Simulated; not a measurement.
**LaRuSi (LaSiRu-type): response to moved atoms and strain**

Aim: move atoms of LaRuSi (LaSiRu-type) or strain its cell, and read the forces, the stress and the rise in energy.

Computed with an electronic-structure code (DFT r²SCAN, scalar-relativistic, plane waves, PAW, unless a step's input says otherwise).

1 further run of the same task is left out (set aside as unsound or not needed).

## (1) Starting point

It takes space group P4/nmm (No. 129, tetragonal). The conventional cell has a = 4.245 Å, b = 4.245 Å, c = 7.189 Å, α = 90.00°, β = 90.00°, γ = 90.00°. La (site symmetry 4mm) is surrounded by 4 Ru at 3.10 Å and 5 Si at 3.19 to 3.42 Å. Si (site symmetry 4mm) is surrounded by 4 Ru at 2.42 Å and 5 La at 3.19 to 3.42 Å. Ru (site symmetry -4m2) has 4 Si at 2.42 Å as nearest neighbours.

Structure file:

```cif
data_structure
_symmetry_space_group_name_H-M 'P 1'
_symmetry_Int_Tables_number 1
_cell_length_a 4.2451
_cell_length_b 4.2451
_cell_length_c 7.1894
_cell_angle_alpha 90.000
_cell_angle_beta 90.000
_cell_angle_gamma 90.000
_cell_volume 129.56
loop_
_atom_site_label
_atom_site_type_symbol
_atom_site_fract_x
_atom_site_fract_y
_atom_site_fract_z
_atom_site_occupancy
La1 La 0.50000 0.00000 0.68615 1
La2 La 0.00000 0.50000 0.31385 1
Si1 Si 0.50000 0.00000 0.16238 1
Si2 Si 0.00000 0.50000 0.83762 1
Ru1 Ru 0.00000 0.00000 0.00000 1
Ru2 Ru 0.50000 0.50000 0.00000 1
```

An earlier run at r²SCAN left this cell at 21.594 Å³/atom and 0.02 GPa (8×8×4 mesh).

The changes: atom 4 (Si) moved 0.02 Å along y; strain e3 = -0.02, atoms carried along; all atoms moved at random (σ = 0.06 Å), cell strained at random (1 %).

## (2) Atom 4 (Si) moved 0.02 Å along y

Contents of input.yaml:

```yaml
crystal:
  lattice:
    - [4.245144573, 0.0, 0.0]
    - [0.0, 4.245144573, 0.0]
    - [0.0, 0.0, 7.1893583325]
  atoms:
    - { symbol: La, position: [0.5, 0.0, 0.6861505987] }
    - { symbol: La, position: [0.0, 0.5, 0.3138494013] }
    - { symbol: Si, position: [0.5, 0.0, 0.1623831113] }
    - { symbol: Si, position: [0.0, 0.5047112648, 0.8376168887] }
    - { symbol: Ru, position: [0.0, 0.0, 0.0] }
    - { symbol: Ru, position: [0.5, 0.5, 0.0] }
basis:
  ecutwfc: 500
  ecutrho_ratio: 4
kpoints:
  mp_grid: { grid: [8, 8, 4] }
hamiltonian:
  xc: r2scan
scf:
  occupations: { method: gaussian, width: 0.05 }
output:
  forces: true
  stress: true
  eigenvalues: true
  write_density: true
  write_potential: true
  elf: true
  volumetric_format: npy
```

On the command line:

```sh
$ dft run input.yaml --threads 4 --pin off --max-ram 8192MiB --backend cpu --events-out ev --progress --plain --runs-dir out
```

What it wrote:

```text
Warning: RAYON_NUM_THREADS=4 ignored (pool sized by the plan → 4); use --threads N
Engine: dft, aarch64-unknown-linux-gnu
Pseudopotentials: kind: paw
Pseudopotential: La, paw, valence charge 11, recommended cutoff 500 eV (meta_gga), La.paw
Pseudopotential: Si, paw, valence charge 4, recommended cutoff 500 eV (meta_gga), Si.paw
Pseudopotential: Ru, paw, valence charge 16, recommended cutoff 500 eV (meta_gga), Ru.paw
Functional definition: r2SCAN
  parameter k0 = 0.174
  parameter k1 = 0.065
  parameter a1 = 4.9479
  exchange = r2scan_x(k0 = k0, k1 = k1, a1 = a1)
  correlation = r2scan_c
Crystal: 6 atoms, lattice volume = 129.561 Å³
Basis set: ecut = 500 eV, 3291 PW (Γ), exchange–correlation on 128×128×216 points (64 copies of the dense FFT grid, shifted against one another)
Bands: 38, of which v1, the nominal top of the filled ones, is band 31 counted from 1 (30 counted from 0)
Symmetry: 2 space group operations
Space group: Pm (ITA 6), of the structure as read, at distance tolerance 5.1e-5 Å
k-points: 90 of 256 (time reversal used)
Non-local potential: La, projectors of the file, l = 0: 3, l = 1: 2, l = 2: 2, l = 3: 3
Non-local potential: Si, projectors of the file, l = 0: 2, l = 1: 2, l = 2: 2
Non-local potential: Ru, projectors of the file, l = 0: 3, l = 1: 2, l = 2: 2, l = 3: 1
PAW form: soft (Blöchl's): semilocal exchange-correlation on the pseudo side does not see the compensation charge
PAW frozen core: La, regenerated for the run's functional (the file was generated under x = pbe(κ = 0.804, μ = 0.2195149727645171), c = pbe(β = 0.06672455060314922))
PAW frozen core: Si, regenerated for the run's functional (the file was generated under x = pbe(κ = 0.804, μ = 0.2195149727645171), c = pbe(β = 0.06672455060314922))
PAW frozen core: Ru, regenerated for the run's functional (the file was generated under x = pbe(κ = 0.804, μ = 0.2195149727645171), c = pbe(β = 0.06672455060314922))
PAW one-centre angular grid: La, 974 points (default); XC on 160 Gauss nodes
PAW one-centre angular grid: Si, 302 points (default); XC on 160 Gauss nodes
PAW one-centre angular grid: Ru, 590 points (default); XC on 160 Gauss nodes
Initial density: superposition of atomic densities (neutral atoms: chi_scale 0, normalization atom), corrected by the library's trained network
Initial wavefunctions: pseudopotential atomic-orbital guess
Functional: x = r2scan, c = r2scan; τ floored in thin density (d = 2e-4 eV/Å³)
SCF iter   1: F=—  HF=-25593.883232 eV  |F-HF|=—  |Δ(HF+E_count)|=         —  Δρ=9.40e-3  dr2=2.52e-1  dr2_τ=5.56e-2  ethr=1.77e-3  ⟨swp⟩=7.6  Hψ=15090  notcnv=0  defer=4
preconditioner: auto → Resta (q_TF=auto, 2.413 Å⁻¹)  ε∞=6.7  [insulator: Δε(μ)=0.058 eV  Ē_g=8.861 eV  σ=0.050 eV  W_gap=0.58  n_scr=36 (ndim 8)  ℏωp=21.1 eV  f_vac=0.000  D(μ)=2.46/eV (n_scr^D=16)  ε∞_Penn≈6.7]
SCF iter   2: F=—  HF=-25593.989353 eV  |F-HF|=—  |Δ(HF+E_count)|=   1.06e-1  Δρ=5.91e-3  dr2=4.05e-2  dr2_τ=8.93e-3  ethr=4.06e-4  ⟨swp⟩=3.8  Hψ=7037  notcnv=0  defer=187
preconditioner: auto → Kerker (q_TF=auto, 2.413 Å⁻¹)  [metal: Δε(μ)=0.047 eV  Ē_g=8.781 eV  σ=0.050 eV  W_gap=0.47  n_scr=36 (ndim 8)  ℏωp=21.1 eV  f_vac=0.000  D(μ)=2.84/eV (n_scr^D=16)]
SCF iter   3: F=—  HF=-25593.986693 eV  |F-HF|=—  |Δ(HF+E_count)|=   2.66e-3  Δρ=2.61e-3  dr2=1.60e-2  dr2_τ=7.95e-4  ethr=6.52e-5  ⟨swp⟩=2.0  Hψ=5150  notcnv=0  defer=187
SCF iter   4: F=—  HF=-25593.985403 eV  |F-HF|=—  |Δ(HF+E_count)|=   1.29e-3  Δρ=6.27e-4  dr2=7.90e-4  dr2_τ=2.55e-5  ethr=2.58e-5  ⟨swp⟩=4.1  Hψ=5778  notcnv=0  defer=187
SCF iter   5: F=—  HF=-25593.985553 eV  |F-HF|=—  |Δ(HF+E_count)|=   1.50e-4  Δρ=3.29e-4  dr2=3.98e-4  dr2_τ=4.42e-6  ethr=1.27e-6  ⟨swp⟩=2.2  Hψ=5561  notcnv=0  defer=187
SCF iter   6: F=—  HF=-25593.985590 eV  |F-HF|=—  |Δ(HF+E_count)|=   3.66e-5  Δρ=1.61e-4  dr2=1.46e-4  dr2_τ=1.20e-6  ethr=6.42e-7  ⟨swp⟩=1.9  Hψ=3427  notcnv=0  defer=187
SCF iter   7: F=—  HF=-25593.985610 eV  |F-HF|=—  |Δ(HF+E_count)|=   2.00e-5  Δρ=1.96e-4  dr2=1.24e-4  dr2_τ=7.05e-6  ethr=2.36e-7  ⟨swp⟩=2.0  Hψ=4240  notcnv=0  defer=187
SCF iter   8: F=—  HF=-25593.985600 eV  |F-HF|=—  |Δ(HF+E_count)|=   9.66e-6  Δρ=5.17e-5  dr2=1.78e-5  dr2_τ=2.29e-7  ethr=2.01e-7  ⟨swp⟩=2.0  Hψ=3669  notcnv=0  defer=187
SCF iter   9: F=—  HF=-25593.985601 eV  |F-HF|=—  |Δ(HF+E_count)|=   8.03e-7  Δρ=1.35e-5  dr2=6.71e-7  dr2_τ=1.14e-8  ethr=2.87e-8  ⟨swp⟩=2.0  Hψ=4648  notcnv=0  defer=187
SCF iter  10: F=-25593.985601 eV  HF=-25593.985601 eV  |F-HF|=5.56e-9  |Δ(HF+E_count)|=   1.84e-8  Δρ=4.30e-6  dr2=4.62e-8  dr2_τ=7.89e-10  ethr=1.61e-10  ⟨swp⟩=18.5  Hψ=28621  notcnv=0
SCF 1 converged in 10 iterations: F = -25593.985601 eV  dr2 = 4.62e-8
SCF converged after 10 iterations
Free energy (F): -25593.985601 eV
Harris-Foulkes:  -25593.985601 eV  (|F-HF|=5.56e-9)
Internal energy: -25593.982082 eV  (E = F + TS)
E sigma→0 (E₀):  -25593.983841 eV
Entropy (-TS):   -0.003519 eV (-0.587 meV/atom)
Fermi energy:    13.326259 eV
--- Per-component energies (eV) ---
  E_band       = -430.544992
  E_kinetic    = 1504.640242
  E_local      = -6443.961582  (includes V_loc(G=0)·N_el)
  E_nonlocal   = 924.193803
  E_hartree    = 2537.917942
  E_xc         = -739.903052
  E_vxc        = -960.599934  (∫ρ·V_xc dr)
  E_paw        = -18873.172659  (= ΣΔE_a)
  E_vpaw       = -589.234777  (= ΣTr[D̂ρ^β])
  E_aug_tail   = 0.000182  (compensation charges beyond the density's cutoff)
  E_vtau       = 58.583193  (kinetic-family band-sum trace: ∫τ·v_τ [+ j·A + Jᵃ·Aᵃ] dr)
  E_ewald      = -4503.059205
  E_core_change = -0.637752  (= ΣΔE_core)
  E_smearing   = -0.003519  (= −TS)
  E_closure    = -0.000000  (closes the sum)
  Σ components = -25593.985601   (vs F -25593.985601, Δ=0.00e0)
--- Forces (eV/Å), atoms counted from 1 ---
  atom   1  La     0.00000000     0.05094101    -0.00216389
  atom   2  La     0.00000000     0.00920015     0.00134025
  atom   3  Si     0.00000000     0.00570583    -0.00363123
  atom   4  Si     0.00000000    -0.21554071     0.00057977
  atom   5  Ru     0.00000000     0.13983759     0.00441914
  atom   6  Ru     0.00000000     0.00985451    -0.00054268
  max |Σ_I F_I| component: 1.63e-6 eV/Å
--- Stress (GPa, compression-positive) ---
        0.015131       0.000000       0.000000
        0.000000       0.028466       0.185532
        0.000000       0.185532       0.036418
  P = ⅓ Tr σ = 0.0267 GPa (0.267 kbar)
--- Band table (eV; the first three rows and the last of 90) ---
  k-point 0: bands = ["-61.0135", "-60.9802", "-30.4309", "-30.4306", "-30.2389", "-30.2382", "-30.1857", "-30.1358", "-20.3033", "-20.2327", "-3.9125", "-3.6234", "-3.6234", "-3.5239", "-3.4709", "-3.4708", "3.7189", "4.8296", "8.5047", "9.2337", "9.2357", "9.4144", "9.4492", "10.7243", "11.0801", "11.0803", "12.8200", "12.8203", "12.8904", "13.1420", "13.7248", "14.0845", "14.3256", "14.5646", "15.3510", "15.3512", "15.4471", "15.5602"]
  k-point 1: bands = ["-61.0135", "-60.9802", "-30.4309", "-30.4306", "-30.2389", "-30.2382", "-30.1857", "-30.1358", "-20.2995", "-20.2365", "-3.8747", "-3.6307", "-3.6307", "-3.5736", "-3.4633", "-3.4633", "3.8380", "4.8454", "8.4258", "9.0650", "9.2362", "9.2386", "9.4153", "10.8318", "11.0615", "11.0624", "12.8729", "12.8929", "12.8932", "13.0450", "13.1018", "14.3473", "14.5646", "15.0530", "15.2126", "15.2129", "15.6376", "15.6376"]
  k-point 2: bands = ["-61.0135", "-60.9802", "-30.4308", "-30.4306", "-30.2389", "-30.2382", "-30.1857", "-30.1358", "-20.2952", "-20.2408", "-3.8182", "-3.6427", "-3.6374", "-3.6367", "-3.4563", "-3.4562", "3.9723", "4.8509", "8.4121", "8.6554", "9.2389", "9.2412", "9.4163", "10.9658", "11.0419", "11.0465", "12.5799", "12.9061", "12.9814", "12.9817", "13.0124", "14.5646", "14.6923", "15.0227", "15.0227", "15.5745", "15.7794", "15.7794"]
  k-point 89: bands = ["-60.9966", "-60.9966", "-30.4605", "-30.4603", "-30.2186", "-30.2180", "-30.1591", "-30.1586", "-20.2341", "-20.2340", "-3.9110", "-3.9109", "-3.7007", "-3.7007", "-3.6365", "-3.6363", "5.1929", "5.1930", "8.1409", "8.1416", "10.4910", "10.4917", "10.8382", "10.8388", "11.1385", "11.1385", "11.8177", "11.8179", "12.2970", "12.2971", "12.6848", "12.6848", "14.3868", "14.3869", "15.0816", "15.0817", "15.7949", "15.7950"]
```

Run time: 35 s. Hardware: 4 threads of Arm Neoverse V2, shared host; peak memory 0.9 GiB.

Read off: volume 21.594 Å³/atom, pressure 0.03 GPa, metallic.

Forces on the atoms, as numbers:

```
atom  x (eV/Å)  y (eV/Å)  z (eV/Å)
 La1     0.000     0.051    -0.002
 La2     0.000     0.009     0.001
 Si3     0.000     0.006    -0.004
 Si4     0.000    -0.216     0.001
 Ru5     0.000     0.140     0.004
 Ru6     0.000     0.010    -0.001
```

Density in a lattice plane of the grid's cell (edges 4.25 and 7.19 Å, at 0.000 of the third edge), which holds La and Si and Ru.

Ten even steps from '0' (0.05 e/Å³) to '9' (10.04 e/Å³):
```
86300000000036
22000000000002
00000000000000
00000011100000
00000111110000
00000111110000
00000111110000
00000111110000
00000000000000
00000000000000
00000000000000
00000000000000
00000000000000
00000000000000
00000000000000
00000000000000
00000000000000
22100000000012
86300000000036
98410000000148
```
Columns run along the first of these edges and rows up along the second, over one cell in 14 and 20 even steps from the bottom left corner. Atoms in the plane (fractional): La at (0.50, 0.69), Si at (0.50, 0.16), Ru at (0.00, 0.00).

ELF in the same plane.

Values, 12 rows by 8 columns:
```
0.64 0.53 0.25 0.17 0.09 0.17 0.25 0.53
0.26 0.28 0.19 0.40 0.60 0.40 0.19 0.28
0.33 0.17 0.52 0.82 0.50 0.82 0.52 0.17
0.15 0.10 0.72 0.66 0.01 0.66 0.72 0.10
0.16 0.09 0.47 0.84 0.81 0.84 0.47 0.09
0.27 0.17 0.09 0.17 0.26 0.17 0.09 0.17
0.16 0.21 0.34 0.45 0.47 0.45 0.34 0.21
0.15 0.24 0.58 0.84 0.90 0.84 0.58 0.24
0.33 0.42 0.67 0.74 0.68 0.74 0.67 0.42
0.26 0.35 0.66 0.37 0.65 0.37 0.66 0.35
0.64 0.52 0.43 0.58 0.26 0.58 0.43 0.52
0.14 0.68 0.30 0.47 0.48 0.47 0.30 0.68
```
Columns run along the first of these edges and rows up along the second, over one cell in 8 and 12 even steps from the bottom left corner. Atoms in the plane (fractional): La at (0.50, 0.69), Si at (0.50, 0.16), Ru at (0.00, 0.00).

Both are smooth fields of the valence electrons: close to the nuclei they are not physical.

Outside the cores ELF peaks at 0.90 beside Si, off the lines to its neighbours, 1.0 Å from Si.

## (3) Strain e3 = -0.02, atoms carried along

Edit input.yaml of step 2 so:

```diff
@@ -4,3 +4,3 @@
     - [0.0, 4.245144573, 0.0]
-    - [0.0, 0.0, 7.1893583325]
+    - [0.0, 0.0, 7.0455711658]
   atoms:
@@ -9,3 +9,3 @@
     - { symbol: Si, position: [0.5, 0.0, 0.1623831113] }
-    - { symbol: Si, position: [0.0, 0.5047112648, 0.8376168887] }
+    - { symbol: Si, position: [0.0, 0.5, 0.8376168887] }
     - { symbol: Ru, position: [0.0, 0.0, 0.0] }
@@ -25,5 +25 @@
   eigenvalues: true
-  write_density: true
-  write_potential: true
-  elf: true
-  volumetric_format: npy
```

On the command line:

```sh
$ dft run input.yaml --threads 4 --pin off --max-ram 8192MiB --backend cpu --events-out ev --progress --plain --runs-dir out
```

What it wrote:

```text
Warning: RAYON_NUM_THREADS=4 ignored (pool sized by the plan → 4); use --threads N
Engine: dft, aarch64-unknown-linux-gnu
Pseudopotentials: kind: paw
Pseudopotential: La, paw, valence charge 11, recommended cutoff 500 eV (meta_gga), La.paw
Pseudopotential: Si, paw, valence charge 4, recommended cutoff 500 eV (meta_gga), Si.paw
Pseudopotential: Ru, paw, valence charge 16, recommended cutoff 500 eV (meta_gga), Ru.paw
Functional definition: r2SCAN
  parameter k0 = 0.174
  parameter k1 = 0.065
  parameter a1 = 4.9479
  exchange = r2scan_x(k0 = k0, k1 = k1, a1 = a1)
  correlation = r2scan_c
Crystal: 6 atoms, lattice volume = 126.970 Å³
Basis set: ecut = 500 eV, 3209 PW (Γ), exchange–correlation on 128×128×216 points (64 copies of the dense FFT grid, shifted against one another)
Bands: 38, of which v1, the nominal top of the filled ones, is band 31 counted from 1 (30 counted from 0)
Symmetry: 16 space group operations
Space group: P4/nmm (ITA 129), of the structure as read, at distance tolerance 5.0e-5 Å
k-points: 45 of 256
Non-local potential: La, projectors of the file, l = 0: 3, l = 1: 2, l = 2: 2, l = 3: 3
Non-local potential: Si, projectors of the file, l = 0: 2, l = 1: 2, l = 2: 2
Non-local potential: Ru, projectors of the file, l = 0: 3, l = 1: 2, l = 2: 2, l = 3: 1
PAW form: soft (Blöchl's): semilocal exchange-correlation on the pseudo side does not see the compensation charge
PAW frozen core: La, regenerated for the run's functional (the file was generated under x = pbe(κ = 0.804, μ = 0.2195149727645171), c = pbe(β = 0.06672455060314922))
PAW frozen core: Si, regenerated for the run's functional (the file was generated under x = pbe(κ = 0.804, μ = 0.2195149727645171), c = pbe(β = 0.06672455060314922))
PAW frozen core: Ru, regenerated for the run's functional (the file was generated under x = pbe(κ = 0.804, μ = 0.2195149727645171), c = pbe(β = 0.06672455060314922))
PAW one-centre angular grid: La, 974 points (default); XC on 160 Gauss nodes
PAW one-centre angular grid: Si, 302 points (default); XC on 160 Gauss nodes
PAW one-centre angular grid: Ru, 590 points (default); XC on 160 Gauss nodes
Initial density: superposition of atomic densities (neutral atoms: chi_scale 0, normalization atom), corrected by the library's trained network
Initial wavefunctions: pseudopotential atomic-orbital guess
Functional: x = r2scan, c = r2scan; τ floored in thin density (d = 2e-4 eV/Å³)
SCF iter   1: F=—  HF=-25593.840268 eV  |F-HF|=—  |Δ(HF+E_count)|=         —  Δρ=9.02e-3  dr2=1.92e-1  dr2_τ=5.87e-2  ethr=1.77e-3  ⟨swp⟩=7.5  Hψ=7486  notcnv=0  defer=1
preconditioner: auto → Kerker (q_TF=auto, 2.421 Å⁻¹)  [metal: Δε(μ)=0.023 eV  Ē_g=8.924 eV  σ=0.050 eV  W_gap=0.25  n_scr=36 (ndim 8)  ℏωp=21.4 eV  f_vac=0.000  D(μ)=2.75/eV (n_scr^D=16)]
SCF iter   2: F=—  HF=-25593.964062 eV  |F-HF|=—  |Δ(HF+E_count)|=   1.24e-1  Δρ=5.00e-3  dr2=5.07e-2  dr2_τ=2.80e-3  ethr=3.10e-4  ⟨swp⟩=3.4  Hψ=3441  notcnv=0  defer=96
SCF iter   3: F=—  HF=-25593.958204 eV  |F-HF|=—  |Δ(HF+E_count)|=   5.86e-3  Δρ=1.50e-3  dr2=1.09e-2  dr2_τ=7.28e-4  ethr=8.18e-5  ⟨swp⟩=3.6  Hψ=2999  notcnv=0  defer=96
SCF iter   4: F=—  HF=-25593.957868 eV  |F-HF|=—  |Δ(HF+E_count)|=   3.35e-4  Δρ=6.26e-4  dr2=7.26e-4  dr2_τ=4.51e-5  ethr=1.76e-5  ⟨swp⟩=2.8  Hψ=2280  notcnv=0  defer=96
SCF iter   5: F=—  HF=-25593.958018 eV  |F-HF|=—  |Δ(HF+E_count)|=   1.49e-4  Δρ=3.08e-4  dr2=6.51e-4  dr2_τ=9.28e-6  ethr=1.17e-6  ⟨swp⟩=2.1  Hψ=2771  notcnv=0  defer=96
SCF iter   6: F=—  HF=-25593.958006 eV  |F-HF|=—  |Δ(HF+E_count)|=   1.15e-5  Δρ=8.33e-5  dr2=2.25e-5  dr2_τ=2.38e-7  ethr=1.05e-6  ⟨swp⟩=2.2  Hψ=2090  notcnv=0  defer=96
SCF iter   7: F=—  HF=-25593.958021 eV  |F-HF|=—  |Δ(HF+E_count)|=   1.48e-5  Δρ=3.11e-5  dr2=1.83e-6  dr2_τ=1.29e-8  ethr=3.62e-8  ⟨swp⟩=2.0  Hψ=2690  notcnv=0  defer=96
SCF iter   8: F=—  HF=-25593.958023 eV  |F-HF|=—  |Δ(HF+E_count)|=   2.12e-6  Δρ=9.75e-6  dr2=3.35e-7  dr2_τ=7.31e-9  ethr=2.96e-9  ⟨swp⟩=2.0  Hψ=2738  notcnv=0  defer=96
SCF iter   9: F=-25593.958023 eV  HF=-25593.958023 eV  |F-HF|=8.29e-9  |Δ(HF+E_count)|=   4.64e-8  Δρ=2.07e-6  dr2=6.62e-9  dr2_τ=2.29e-10  ethr=1.61e-10  ⟨swp⟩=15.8  Hψ=8613  notcnv=0
SCF 1 converged in 9 iterations: F = -25593.958023 eV  dr2 = 6.62e-9
SCF converged after 9 iterations
Free energy (F): -25593.958023 eV
Harris-Foulkes:  -25593.958023 eV  (|F-HF|=8.29e-9)
Internal energy: -25593.954170 eV  (E = F + TS)
E sigma→0 (E₀):  -25593.956096 eV
Entropy (-TS):   -0.003853 eV (-0.642 meV/atom)
Fermi energy:    13.671359 eV
--- Per-component energies (eV) ---
  E_band       = -412.523013
  E_kinetic    = 1507.849173
  E_local      = -6330.946854  (includes V_loc(G=0)·N_el)
  E_nonlocal   = 924.688497
  E_hartree    = 2489.579621
  E_xc         = -741.178426
  E_vxc        = -962.449958  (∫ρ·V_xc dr)
  E_paw        = -18873.424602  (= ΣΔE_a)
  E_vpaw       = -589.493230  (= ΣTr[D̂ρ^β])
  E_aug_tail   = 0.000216  (compensation charges beyond the density's cutoff)
  E_vtau       = 58.669744  (kinetic-family band-sum trace: ∫τ·v_τ [+ j·A + Jᵃ·Aᵃ] dr)
  E_ewald      = -4569.884044
  E_core_change = -0.637752  (= ΣΔE_core)
  E_smearing   = -0.003853  (= −TS)
  E_closure    = 0.000000  (closes the sum)
  Σ components = -25593.958023   (vs F -25593.958023, Δ=0.00e0)
--- Forces (eV/Å), atoms counted from 1 ---
  atom   1  La     0.00000000     0.00000000    -0.30368220
  atom   2  La     0.00000000     0.00000000     0.30368220
  atom   3  Si     0.00000000     0.00000000     0.35434364
  atom   4  Si     0.00000000     0.00000000    -0.35434364
  atom   5  Ru     0.00000000     0.00000000     0.00000000
  atom   6  Ru     0.00000000     0.00000000     0.00000000
  max |Σ_I F_I| component: 7.63e-17 eV/Å
--- Stress (GPa, compression-positive) ---
        1.689382       0.000000       0.000000
        0.000000       1.689382       0.000000
        0.000000       0.000000       3.721976
  P = ⅓ Tr σ = 2.3669 GPa (23.669 kbar)
--- Band table (eV; the first three rows and the last of 45) ---
  k-point 0: bands = ["-60.7445", "-60.7108", "-30.1773", "-30.1773", "-29.9833", "-29.9833", "-29.9090", "-29.8578", "-19.9071", "-19.8275", "-3.5626", "-3.2501", "-3.2501", "-3.1473", "-3.0819", "-3.0819", "3.9644", "5.0378", "8.7739", "9.4931", "9.4931", "9.5900", "9.8022", "10.9571", "11.3127", "11.3127", "13.0535", "13.0535", "13.0876", "13.6015", "14.0814", "14.5546", "14.6958", "14.8035", "15.7086", "15.7086", "15.9374", "15.9502"]
  k-point 1: bands = ["-60.7445", "-60.7108", "-30.1773", "-30.1773", "-29.9833", "-29.9833", "-29.9090", "-29.8579", "-19.9026", "-19.8321", "-3.5211", "-3.2588", "-3.2588", "-3.2042", "-3.0728", "-3.0728", "4.0993", "5.0664", "8.6788", "9.3811", "9.4975", "9.4975", "9.5912", "11.0727", "11.2926", "11.2926", "13.0814", "13.1284", "13.1284", "13.3522", "13.5049", "14.8035", "14.8733", "15.4515", "15.5363", "15.5363", "16.0347", "16.0347"]
  k-point 2: bands = ["-60.7445", "-60.7108", "-30.1773", "-30.1773", "-29.9833", "-29.9833", "-29.9090", "-29.8578", "-19.8974", "-19.8373", "-3.4560", "-3.2844", "-3.2667", "-3.2667", "-3.0645", "-3.0645", "4.2526", "5.0845", "8.6433", "8.9416", "9.5023", "9.5023", "9.5924", "11.2211", "11.2709", "11.2709", "12.8751", "13.1019", "13.2219", "13.2219", "13.3891", "14.8035", "15.2331", "15.3119", "15.3119", "15.9881", "16.1705", "16.1750"]
  k-point 44: bands = ["-60.7274", "-60.7274", "-30.2077", "-30.2077", "-29.9627", "-29.9627", "-29.8813", "-29.8813", "-19.8329", "-19.8329", "-3.5422", "-3.5422", "-3.3139", "-3.3139", "-3.2712", "-3.2712", "5.4519", "5.4519", "8.3530", "8.3530", "10.6730", "10.6730", "11.0763", "11.0763", "11.4302", "11.4302", "12.1960", "12.1960", "12.5098", "12.5098", "13.0845", "13.0845", "14.7559", "14.7559", "15.3348", "15.3348", "16.1847", "16.1847"]
```

Wall time 9.2 s (4 threads of Arm Neoverse V2, shared host); peak memory 0.81 GiB.

In short: volume 21.162 Å³/atom, pressure 2.37 GPa, a metal on this mesh.

Forces on the atoms, as numbers:

```
atom  x (eV/Å)  y (eV/Å)  z (eV/Å)
 La1     0.000     0.000    -0.304
 La2     0.000     0.000     0.304
 Si3     0.000     0.000     0.354
 Si4     0.000     0.000    -0.354
```

(Continued in part 2 of 2.)
